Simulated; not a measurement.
**Hf2S polymorphs, one row open**

Method: DFT PBE, scalar-relativistic, plane waves, PAW. All cells share a 420 eV cutoff and Γ-centred k meshes spaced at most about 0.3 Å⁻¹ (about 0.25 or finer for metals, 2π included). No spin polarisation.

These are static total energies at zero pressure. Rows are sorted by volume; energies count from the lowest form computed. Coordination counts S atoms around Hf (those within 1.25 times the shortest such distance or 1.15 times the sum of covalent radii; a slash parts the counts of unlike sites). The table shows 6 of 11 forms computed.

```csv
row,form,source,atoms,coordination,V (Å³/atom),gap on mesh (eV),ΔE (meV/atom)
1,P4/nmm,invented,6,Hf 4/5,18.0,0,456
2,I4/mcm,invented,6,Hf 4,18.1,0,157
3,"anti-3R molybdenite type, R3m",invented,3,Hf 3,19.4,0,49
4,P6_3/mmc,Materials Project,6,Hf 3,19.6,0,0
5,P-6m2,invented,3,Hf 3,20.0,0,?
6,Cmmm,invented,3,Hf 2,22.1,0,770
```

The cell of row 5:

```yaml
crystal:
  lattice:
    - [3.21967, 0.00000, 0.00000]
    - [-1.60983, 2.78832, 0.00000]
    - [0.00000, 0.00000, 6.68686]
  atoms:
    - { symbol: Hf, position: [0.66667, 0.33333, 0.73193] }
    - { symbol: Hf, position: [0.66667, 0.33333, 0.26808] }
    - { symbol: S, position: [0.00000, 0.00000, 0.00000] }
```

Problem. How far above the lowest form does the open row lie?

Solution. 0.37 eV/atom, which puts it above row 2 and below row 1. Counting S atoms around Hf, row 5 and the lowest form (row 4) both have Hf 3.

Materials Project cells can be hypothetical, and an observed structure of this formula, if there is one, may be missing.

These runs have no spin–orbit coupling, which can matter for Hf. Cells relaxed within their symmetry can be saddle points. Some types were kept out of the candidates beforehand, so the set may lack a known form.
